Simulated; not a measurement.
TiCo3: the effect of functional

TiCo3:

```xyz
4
Lattice="3.5710 0.0000 0.0000 0.0000 3.5710 0.0000 0.0000 0.0000 3.5710" Properties=species:S:1:pos:R:3 pbc="T T T"
Co    1.7855    1.7855    0.0000
Co    1.7855    0.0000    1.7855
Co    0.0000    1.7855    1.7855
Ti    0.0000    0.0000    0.0000
```

Alike in all runs:

```yaml
Program: an electronic-structure code
Task: band structure
Potentials_or_basis: all-electron LAPW, scalar-relativistic
Cutoff: 276 eV (chosen from the basis error)
Basis_error_allowed: 0.002 eV/atom
k_mesh: 8 × 8 × 8
Occupations: fermi-dirac, width 0.05 eV
Spin: collinear spin, ferromagnetic start
Starting_moments: "[2.0, 2.0, 2.0, 1.0] μB"
```

| functional | pressure (GPa) | moment (μB) |
| --- | --- | --- |
| PBEsol | ? | ? |
| LDA | -15.4 | 0.64 |
| r2SCAN | 3.3 | 2.89 |

Task: What does the run with functional PBEsol give?

Result: Pressure -3.9 GPa; moment 2.51 μB.

Caveats: the starting moments weren't kept.

Wall times with 4 atoms in the input: PBEsol band structure, 18 s; LDA band structure, 19 s; r2SCAN band structure, 35 s. They ran on 4 threads of Arm Neoverse V2. Each time covers all that its run computed. The hosts were shared, and the program was a development build.
